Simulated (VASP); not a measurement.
Set up this calculation in VASP 6.6.1, as the native input.

```
Task                   : band structure
Functional             : TB-mBJ
Potentials or basis    : VASP PAW PBE potentials, release 64 (In_d, P)
Cutoff                 : 520 eV
k mesh                 : 6 × 6 × 4
Occupations            : gaussian, width 0.02 eV
Spin                   : spin-orbit coupling, no magnetisation
Ladder                 : free
Further INCAR settings : ALGO = Normal; EDIFF = 1e-06
```

Crystal: InP.

```
In P
1.0
     4.16811    0.00000    0.00000
    -2.08406    3.60969    0.00000
     0.00000    0.00000    6.83999
In P
2 2
Cartesian
  0.0000 2.4065 0.0013
  2.0841 1.2032 3.4213
  0.0000 2.4065 2.5637
  2.0841 1.2032 5.9837
```

Measurements of this composition are mostly on another form, of space group No. 216.

These files were run (other wordings do the same):

POSCAR

```
InP
1.0
    4.1681106533      0.0000000000      0.0000000000
   -2.0840553266      3.6096897115      0.0000000000
    0.0000000000      0.0000000000      6.8399900700
In P
2 2
Direct
    0.3333333333      0.6666666667      0.0001962500
    0.6666666667      0.3333333333      0.5001962500
    0.3333333333      0.6666666667      0.3748047500
    0.6666666667      0.3333333333      0.8748047500
```

INCAR.step1

```
SYSTEM = InP
  PREC = Accurate
  ENCUT = 520
  EDIFF = 1E-5
  ISMEAR = 0
  SIGMA = 0.02
  LREAL = .False.
  LASPH = .True.
  NELM = 80
  ALGO = Normal
  ISIF = 2
  LWAVE = .True.
  LCHARG = .False.
  MAGMOM = 0 0 0 0 0 0 0 0 0 0 0 0
  LORBIT = 11
  LSORBIT = .True.
  GGA_COMPAT = .False.
  GGA = PE
  KPAR = 2
```

INCAR.step2

```
SYSTEM = InP
  PREC = Accurate
  ENCUT = 520
  EDIFF = 1E-6
  ISMEAR = 0
  SIGMA = 0.02
  LREAL = .False.
  LASPH = .True.
  NELM = 80
  ALGO = Normal
  ISIF = 2
  LWAVE = .False.
  LCHARG = .False.
  MAGMOM = 0 0 0 0 0 0 0 0 0 0 0 0
  LORBIT = 11
  LSORBIT = .True.
  GGA_COMPAT = .False.
  METAGGA = MBJ
  ISTART = 1
  KPAR = 2
```

KPOINTS

```
regular mesh
0
Gamma
  6 6 4
  0 0 0
```

KPOINTS_OPT

```
path GMKGALHA,LM,KH
15
line-mode
reciprocal
 0.0000000000  0.0000000000  0.0000000000  G
 0.5000000000  0.0000000000  0.0000000000  M

 0.5000000000  0.0000000000  0.0000000000  M
 0.3333333333  0.3333333333  0.0000000000  K

 0.3333333333  0.3333333333  0.0000000000  K
 0.0000000000  0.0000000000  0.0000000000  G

 0.0000000000  0.0000000000  0.0000000000  G
 0.0000000000  0.0000000000  0.5000000000  A

 0.0000000000  0.0000000000  0.5000000000  A
 0.5000000000  0.0000000000  0.5000000000  L

 0.5000000000  0.0000000000  0.5000000000  L
 0.3333333333  0.3333333333  0.5000000000  H

 0.3333333333  0.3333333333  0.5000000000  H
 0.0000000000  0.0000000000  0.5000000000  A

 0.5000000000  0.0000000000  0.5000000000  L
 0.5000000000  0.0000000000  0.0000000000  M

 0.3333333333  0.3333333333  0.0000000000  K
 0.3333333333  0.3333333333  0.5000000000  H
```

Potentials or basis: VASP PAW PBE potentials, release 64 (In_d, P).

Run with:

```console
$ cat potpaw_PBE.64/In_d/POTCAR potpaw_PBE.64/P/POTCAR > POTCAR
$ cp INCAR.step1 INCAR
$ mpirun -np 2 vasp_ncl > vasp.out
$ cp INCAR.step2 INCAR
$ mpirun -np 2 vasp_ncl > vasp.out
```

It gave:

The valence electrons inside the program's atomic spheres are In 11.43; P 2.54.

Wall time 9.6 min on 2 MPI ranks on Intel(R) Xeon(R) 6975P-C (Granite Rapids) (shared host), peak memory 0.68 GiB a rank.
